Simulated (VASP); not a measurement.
# CoSi: a run that fails (relaxation of the atoms)

CoSi, P1 (no. 1), 8 atoms in the cell. PBEsol, DFT+U; PAW potentials Co, Si (PBE set).

INCAR:
```
SYSTEM = CoSi
GGA      = PS             ! functional
ISPIN    = 2              ! spin polarisation
MAGMOM   = 2 -2 2 -2 0 0 0 0 ! initial moments
LORBIT   = 11             ! projections on sites
LDAU     = .TRUE.         ! DFT+U
LDAUTYPE = 2            
LDAUL    = 2 -1           ! shell
LDAUU    = 4 0            ! U, eV
LDAUJ    = 0 0          
ISMEAR   = 0              ! smearing method
SIGMA    = 0.03           ! smearing width, eV
LWAVE    = .FALSE.        ! write WAVECAR
LCHARG   = .FALSE.        ! write CHGCAR
ISIF     = 2              ! what is computed and relaxed
NSW      = 30             ! ionic steps
PREC     = Accurate       ! precision mode
LASPH    = .TRUE.         ! aspherical terms in the spheres
LREAL    = .FALSE.        ! projectors in reciprocal space
ALGO     = Damped         ! electronic algorithm
EDIFF    = 1E-6           ! SCF threshold, eV
NELM     = 90             ! most SCF steps
GGA_COMPAT= .FALSE.      
IBRION   = 2              ! ionic algorithm
EDIFFG   = -0.01          ! ionic threshold
NELMIN   = 4            
ENCUT    = 350            ! plane-wave cutoff, eV
EFERMI   = MIDGAP       
LMAXMIX  = 4              ! l up to which the mixer works
KPAR     = 2            
TIME     = 2.0           
```

KPOINTS:
```
Automatic mesh
0
Gamma
  3 3 3
  0 0 0
```

POSCAR:
```
CoSi
1.0
    4.4380000000      0.0000000000      0.0000000000
    0.0000000000      4.4380000000      0.0000000000
    0.0000000000      0.0000000000      4.4380000000
Co Si
4 4
Direct
    0.8556880000      0.6343650000      0.3570250000
    0.6573600000      0.3604270000      0.8587620000
    0.3423650000      0.8909480000      0.6327320000
    0.1462770000      0.1504610000      0.1313290000
    0.1709160000      0.3447530000      0.6639600000
    0.3149720000      0.6435540000      0.1402480000
    0.6828020000      0.1622770000      0.3068500000
    0.8440610000      0.8275040000      0.8299800000
```

Commands:
```
cat potpaw_PBE.64/Co/POTCAR potpaw_PBE.64/Si/POTCAR > POTCAR
mpirun -np 2 vasp_std > vasp.out
```

OSZICAR:
```
N       E                     dE             d eps       ncg     rms           ort
DAV:   1     0.510374157276E+03    0.51037E+03   -0.16120E+04   434   0.148E+03
DAV:   2     0.139266991116E+03   -0.37111E+03   -0.36524E+03   434   0.450E+02
DAV:   3     0.676459903785E+00   -0.13859E+03   -0.13488E+03   434   0.221E+02
DAV:   4    -0.349059553025E+02   -0.35582E+02   -0.34689E+02   434   0.122E+02
DAV:   5    -0.445460784455E+02   -0.96401E+01   -0.95520E+01   434   0.620E+01
SDA:   6    -0.345961133523E+02    0.99500E+01   -0.18363E+03   434   0.918E+02   0.000E+00
DMP:   7     0.605150558366E+03    0.63975E+03   -0.52335E+04   434   0.262E+04  -0.439E+03
[... 9 lines left out ...]
DMP:  89     0.838803396868E+03    0.61995E+01   -0.97313E+03   434   0.487E+03  -0.249E+03
DMP:  90     0.841081312877E+03    0.22779E+01   -0.95120E+03   434   0.476E+03  -0.239E+03
   1 F= 0.84108131E+03 E0= 0.84108131E+03  d E =0.841081E+03  mag=     0.0000
       N       E                     dE             d eps       ncg     rms           ort
SDA:   1     0.419834010472E+04    0.33595E+04   -0.42231E+05   434   0.211E+05   0.000E+00
DMP:   2     0.226024314694E+04   -0.19381E+04   -0.19870E+05   434   0.994E+04  -0.430E+03
```

VASP's last message:
```
Orbital orthonormalization failed in the inversion of matrix LAPACK: Routine ZPOTRF failed! kpoint: 1 spin: 1 Possible solutions for this issue are: - Please check whether the atoms are too close to each other. - Decreasing POTIM might help during relaxations or MDs. - Deleting CHGCAR or WAVECAR if incompatible with the structure. - Try calculating without symmetrizing (ISYM = 0 or ISYM = -1). ---
```

## What went wrong?

Cause: damping step far too long. TIME is the step of the damped minimisation (ALGO = Damped), which diverges if the step is too long.

Changes that mend it:
```
- ALGO = Damped
- TIME = 2.0
+ ALGO = Normal
```

The faulty run was also given a lower NELM and NSW, to keep it short.

Cost: 3 timed runs behind this (inputs of 8 atoms; 1 unconverged or failed) lasted 67 s to 3.8 h of wall time each, on 2 MPI ranks of AMD EPYC 9R45 (Zen 5). The hosts were shared with other jobs, which can slow a run.
